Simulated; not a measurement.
# LiMg: what symmetry allows forces and stress to be

```xyz
4
Lattice="3.2678 0.0000 0.0000 -1.6339 2.8300 0.0000 0.0000 0.0000 9.6310" Properties=species:S:1:pos:R:3 pbc="T T T"
Li    1.6339    0.9433    5.9815
Li    0.0000    1.8866    3.6495
Mg    0.0000    1.8866    8.3123
Mg    1.6339    0.9433    1.3187
```

Theory: DFT PBEsol, scalar-relativistic, plane waves, PAW.

Settings: cutoff 420 eV, Γ-centred mesh 15×15×4 on the computed 4-atom cell, Gaussian smearing of 0.10 eV; no spin polarisation.

This distorted cell has space group P-3m1, with 12 operations.

Problem. Without a calculation: in which directions can each atom feel a force?

Solution. A force must be left unchanged by every operation that keeps its atom in place, so it lies in the space that those operations leave fixed. Atoms that the group maps onto each other feel forces of one size.
```tsv
atom	site symmetry	operations at the site	equivalent to atom	allowed force (Cartesian)
Li1	3m.	6	1	along (0.00, 0.00, 1.00)
Li2	3m.	6	1	along (0.00, 0.00, 1.00)
Mg3	3m.	6	3	along (0.00, 0.00, 1.00)
Mg4	3m.	6	3	along (0.00, 0.00, 1.00)
```

That leaves 2 independent force components of 12. A relaxation in this cell that keeps the symmetry moves the atoms in these directions alone.

Problem. And the stress tensor?

Solution. It must be invariant under the point group, which leaves 2 independent components: yz, xz, xy vanish; xx = yy.

Problem. Do the computed values obey this?

Solution. Yes. Forces (eV/Å):
```
Li1  0.000  0.000 -0.045
Li2  0.000  0.000  0.045
Mg3  0.000  0.000  0.184
Mg4  0.000  0.000 -0.184
```

Stress (GPa, compression positive, xx yy zz yz xz xy): -2.13 -2.13 0.76 0.00 0.00 0.00. The program imposes the same operations on density, forces and stress, so this confirms the analysis and is no independent test of the calculation.

Timing: the PBEsol single point behind this (4 atoms in its input) took 3.2 s of wall time on one thread (processor not recorded). Launch command: `dft run input.yaml --threads 1 --pin off --max-ram 1331MiB --backend cpu --events-out ev --progress --plain --runs-dir out`. The program was a development build.
